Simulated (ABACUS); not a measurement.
# ZrTiN2 (P4/mmm) in ABACUS: reference runs

How does ZrTiN2 come out in PBE? The cell is run as given and disturbed.

Program: ABACUS 3.10.1. These are calculated values, not measurements. Logs are shortened: lines on timing, memory, paths and dates and some standing lists are left out, and cuts for length are marked.

## 1. The crystal as given

Symmetry: P4/mmm, No. 123, tetragonal system. Conventional cell: a = 3.159 Å, b = 3.159 Å, c = 4.460 Å, α = 90.00°, β = 90.00°, γ = 90.00°. Around Zr (site symmetry 4/mmm) lie 6 N at 2.23 Å. Ti (site symmetry 4/mmm) is surrounded by 6 N at 2.23 Å. N (site symmetry 4/mmm) is surrounded by 2 Ti at 2.23 Å and 4 Zr at 2.23 Å. N (site symmetry 4/mmm) has 2 Zr at 2.23 Å and 4 Ti at 2.23 Å as nearest neighbours.

The cell comes from a database or a generator and needn't be the stable form of this composition.

## 2. Single point, PBE

INPUT reads:

```
INPUT_PARAMETERS
suffix              ZrTiN2
calculation         scf
basis_type          pw
pseudo_dir          ./
symmetry            1
dft_functional      pbe
ecutwfc             84
pseudo_rcut         10
nspin               1
nbands              21
ks_solver           dav
smearing_method     fd
smearing_sigma      0.00367493
scf_thr             1e-08
scf_nmax            100
mixing_type         broyden
mixing_beta         0.7
cal_force           1
cal_stress          1
out_chg             1
out_pot             2
out_elf             1
```

STRU reads:

```
ATOMIC_SPECIES
Zr 91.2240 Zr.upf
Ti 47.8670 Ti.upf
N 14.0070 N.upf

LATTICE_CONSTANT
1.8897261246

LATTICE_VECTORS
3.1587430000 0.0000000000 0.0000000000
0.0000000000 3.1587430000 0.0000000000
0.0000000000 0.0000000000 4.4596630000

ATOMIC_POSITIONS
Direct

Zr
0.0
1
0.0000000000 0.0000000000 0.0000000000 1 1 1

Ti
0.0
1
0.5000000000 0.5000000000 0.5000000000 1 1 1

N
0.0
2
0.5000000000 0.5000000000 0.0000000000 1 1 1
0.0000000000 0.0000000000 0.5000000000 1 1 1
```

KPT reads:

```
K_POINTS
0
Gamma
8 8 6 0 0 0
```

Potentials or basis: PseudoDojo NC SR 0.4.1 PBE standard, plane waves.

Launch:

```
> OMP_NUM_THREADS=1 mpirun -np 4 abacus > log
```

running log:

```text
ABACUS v3.10.1

               Atomic-orbital Based Ab-initio Computation at UStc

 ------------------------------------------------------------------------------------

 READING GENERAL INFORMATION
                           global_out_dir = OUT.ZrTiN2/
                           global_in_card = INPUT
                               pseudo_dir = ./
                              orbital_dir =
                                    DSIZE = 4
                                    GSIZE = 1

 READING UNITCELL INFORMATION
                                    ntype = 3
                  lattice constant (Bohr) = 1.88973
              lattice constant (Angstrom) = 1

 READING ATOM TYPE 1
                               atom label = Zr
                      L=0, number of zeta = 1
                      L=1, number of zeta = 1
                      L=2, number of zeta = 1
             number of atom for this type = 1

 READING ATOM TYPE 2
                               atom label = Ti
                      L=0, number of zeta = 1
                      L=1, number of zeta = 1
                      L=2, number of zeta = 1
             number of atom for this type = 1

 READING ATOM TYPE 3
                               atom label = N
                      L=0, number of zeta = 1
                      L=1, number of zeta = 1
                      L=2, number of zeta = 1
             number of atom for this type = 2

                        TOTAL ATOM NUMBER = 4
DIRECT COORDINATES
    atom                   x                   y                   z     mag                  vx                  vy                  vz
taud_Zr1            0.0000000000        0.0000000000        0.0000000000  0.0000        0.0000000000        0.0000000000        0.0000000000
taud_Ti1            0.5000000000        0.5000000000        0.5000000000  0.0000        0.0000000000        0.0000000000        0.0000000000
taud_N1            0.5000000000        0.5000000000        0.0000000000  0.0000        0.0000000000        0.0000000000        0.0000000000
taud_N2            0.0000000000        0.0000000000        0.5000000000  0.0000        0.0000000000        0.0000000000        0.0000000000

                          Volume (Bohr^3) = 300.281
                             Volume (A^3) = 44.4969

 Lattice vectors: (Cartesian coordinate: in unit of a_0)
             +3.15874                  +0                  +0
                   +0            +3.15874                  +0
                   +0                  +0            +4.45966
 Reciprocal vectors: (Cartesian coordinate: in unit of 2 pi/a_0)
            +0.316582                  -0                  +0
                   -0           +0.316582                  -0
                   +0                  -0           +0.224232
 The esolver type has been set to : ksdft_pw

                PAO radial cut off (Bohr) = 10

 Read in pseudopotential file is Zr.upf
[... 226 lines left out ...]

                                     npwx = 997

 Make real space PAO into reciprocal space.
       max mesh points in Pseudopotential = 1001
     dq(describe PAO in reciprocal space) = 0.01
                                    max q = 1104

 number of pseudo atomic orbitals for Zr is 4
WARNING: norm of atomic wavefunction # 3 of atomic type Zr is 0.999918, renormalized
WARNING: norm of atomic wavefunction # 4 of atomic type Zr is 0.999492, renormalized

 number of pseudo atomic orbitals for Ti is 4
WARNING: norm of atomic wavefunction # 3 of atomic type Ti is 0.999984, renormalized
WARNING: norm of atomic wavefunction # 4 of atomic type Ti is 0.999619, renormalized

 number of pseudo atomic orbitals for N is 2
WARNING: norm of atomic wavefunction # 2 of atomic type N is 0.999999, renormalized

 -------------------------------------------
 SELF-CONSISTENT
 -------------------------------------------
                                 init_chg = atomic

 PW ALGORITHM --------------- ION=   1  ELEC=   1--------------------------------

 Density error is 1.37008710127
                          Error Threshold = 0.01
----------------------------------------------------------
     Energy           Rydberg                 eV
----------------------------------------------------------
 E_KohnSham     -261.2490013633      -3554.4750153512
 E_Harris       -264.3164555992      -3596.2098713136
 E_Fermi        1.2753924976         17.3526051543
----------------------------------------------------------
[... 135 lines left out ...]
 Density error is 1.2867957664e-09
                          Error Threshold = 2.48059302566e-10
----------------------------------------------------------
     Energy           Rydberg                 eV
----------------------------------------------------------
 E_KohnSham     -261.9381369833      -3563.8511864768
 E_KS(sigma->0) -261.9373452095      -3563.8404138426
 E_Harris       -261.9381951071      -3563.8519772922
 E_band         -9.7303475581        -132.3881703100
 E_one_elec     -34.8655893916       -474.3706798544
 E_Hartree      37.5477614714        510.8635031562
 E_xc           -49.9419936311       -679.4956828626
 E_Ewald        -214.6767318845      -2920.8267816476
 E_entropy(-TS) -0.0015835475        -0.0215452685
 E_descf        0.0000000000         0.0000000000
 E_exx          0.0000000000         0.0000000000
 E_Fermi        1.2399688545         16.8706417640
----------------------------------------------------------

 charge density convergence is achieved
 final etot is -3563.8511865 eV
 EFERMI = 16.870641764 eV
The vacuum level is 14.604103131 eV

 STATE ENERGY(eV) AND OCCUPATIONS    NSPIN == 1
 1/60 kpoint (Cartesian) = 0.0000 0.0000 0.0000 (978 pws)
       1       -41.0572     0.00520833
       2       -32.4169     0.00520833
       3       -17.3449     0.00520833
       4       -17.2474     0.00520833
       5       -17.2474     0.00520833
       6       -10.6212     0.00520833
[... 128 lines left out ...]
      20        17.4672    1.37222e-07
      21        17.8156    1.29097e-10

[... levels at 54 further k points ...]

------------------------------------------------------------------------------------------
 TOTAL-FORCE (eV/Angstrom)
------------------------------------------------------------------------------------------
                       Zr1         0.0000000000         0.0000000000         0.0000000000
                       Ti1         0.0000000000         0.0000000000         0.0000000000
                        N1         0.0000000000         0.0000000000         0.0000000000
                        N2         0.0000000000         0.0000000000         0.0000000000
------------------------------------------------------------------------------------------

----------------------------------------------------------------
 TOTAL-STRESS (KBAR)
----------------------------------------------------------------
       -26.4614665154         0.0000000000        -0.0000000000
         0.0000000000       -26.4614665154        -0.0000000000
        -0.0000000000        -0.0000000000       -20.7353285620
----------------------------------------------------------------
 TOTAL-PRESSURE: -24.552754 KBAR

 --------------------------------------------
 !FINAL_ETOT_IS -3563.8511864767883708 eV
 --------------------------------------------
```

Run time: 49 s. Hardware: 4 MPI ranks of Intel Xeon Platinum 8375C at 2.90GHz (Ice Lake), shared host; peak memory 0.32 GiB.

Results:

```yaml
Free_energy: -3563.8512 eV
Pressure: -2.5 GPa
Band_gap_on_the_k_mesh: none (metal or under the smearing width)
```

Stress tensor (GPa, compression positive):
```
-2.65  0.00  0.00
 0.00 -2.65  0.00
 0.00  0.00 -2.07
```

Caveat: there are fewer bands than atomic start orbitals, so a level may be missed at k points of high symmetry.

## 3. Single point, PBE (atoms moved at random, drawn with an rms of 0.05 Å)

Changes to INPUT since step 2:

```diff
@@ -20,4 +20,2 @@
 cal_stress          1
-out_chg             1
-out_pot             2
-out_elf             1
+kpar                4
```

STRU reads:

```
ATOMIC_SPECIES
Zr 91.2240 Zr.upf
Ti 47.8670 Ti.upf
N 14.0070 N.upf

LATTICE_CONSTANT
1.8897261246

LATTICE_VECTORS
3.1587430000 0.0000000000 0.0000000000
0.0000000000 3.1587430000 0.0000000000
0.0000000000 0.0000000000 4.4596630000

ATOMIC_POSITIONS
Direct

Zr
0.0
1
-0.0058460000 0.0037690000 0.0092090000 1 1 1

Ti
0.0
1
0.5014910000 0.4970720000 0.4990840000 1 1 1

N
0.0
2
0.5068520000 0.5023060000 -0.0052260000 1 1 1
0.0150660000 -0.0061140000 0.5139300000 1 1 1
```

KPT is that of step 2.

Potentials or basis: PseudoDojo NC SR 0.4.1 PBE standard, plane waves.

Launch:

```
> OMP_NUM_THREADS=1 mpirun -np 4 abacus > log
```

It took 2 min on 4 MPI ranks of Intel Xeon Platinum 8375C at 2.90GHz (Ice Lake), shared host; peak memory 0.64 GiB.

It converged, with:

```yaml
Free_energy: -3563.8050 eV
Pressure: -2.2 GPa
Largest_force: 0.695 eV/Å
Band_gap_on_the_k_mesh: none (metal or under the smearing width)
```

Forces on the atoms (eV/Å):
```
Zr   0.648 -0.178 -0.178
Ti   0.095  0.054  0.316
N   -0.430 -0.012  0.389
N   -0.313  0.136 -0.526
```

Stress tensor (GPa, compression positive):
```
-2.53 -0.09  0.08
-0.09 -2.47 -0.02
 0.08 -0.02 -1.62
```

Levels at points of the mesh, in eV from the Fermi level:
```tsv
k point	band 14	band 15	band 16	band 17	band 18	band 19	band 20	band 21
(0.00, 0.00, 0.00)	-2.79	-2.32	-2.31	-2.27	-0.44	-0.40	-0.38	0.73
(0.50, 0.00, 0.00)	-5.29	-4.67	-4.02	0.62	1.07	1.33	2.12	2.35
(0.00, 0.50, 0.00)	-5.29	-4.67	-4.03	0.62	1.04	1.33	2.11	2.39
(0.50, 0.50, 0.00)	-3.20	-3.05	-2.94	-2.89	-2.45	1.53	1.90	2.07
(0.00, 0.00, 0.50)	-3.37	-3.11	-3.05	-2.11	-1.69	0.86	1.30	1.31
(0.50, 0.00, 0.50)	-5.65	-5.02	-5.01	1.34	1.46	1.62	3.39	3.51
(0.00, 0.50, 0.50)	-5.65	-5.02	-5.00	1.34	1.45	1.63	3.38	3.52
(0.50, 0.50, 0.50)	-5.21	-4.25	-4.23	0.43	0.43	1.74	1.77	1.90
```

Caveat: there are fewer bands than atomic start orbitals, so a level may be missed at k points of high symmetry.
